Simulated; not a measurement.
Crystal: O.

```xyz
2
Lattice="2.8514 -1.6624 0.0000 2.8514 1.6624 0.0000 -2.3945 0.0000 3.6471" Properties=species:S:1:pos:R:3 pbc="T T T"
O     3.5357    0.0000    3.0797
O    -0.2274    0.0000    0.5674
```

Base run:

- Program: an electronic-structure code
- Functional: r2SCAN
- Potentials or basis: all-electron LAPW, scalar-relativistic
- Cutoff: 871 eV (chosen from the basis error)
- Basis error allowed: 0.001 eV/atom
- k mesh: 10 × 10 × 7
- Occupations: fermi-dirac, width 0.05 eV
- Spin: no spin polarisation

Its results: pressure -4.8 GPa; largest force 1.057 eV/Å.

The run is repeated on the same cell with these changes: functional from r2SCAN to PBEsol. What comes out?

Pressure -3.6 GPa; largest force 0.787 eV/Å.

Caveats: spin is off for a triplet molecule; forces of over 1 eV/Å show positions far from the minimum, so gaps and moduli don't describe the material at rest (some runs).

Wall-clock times with 2 atoms in the input: PBEsol band structure, 76 s; r2SCAN band structure, 83 s. They ran on one thread of Arm Neoverse V2. This isn't a like-for-like benchmark. The hosts were shared, so the times are rough. The program was a development build.
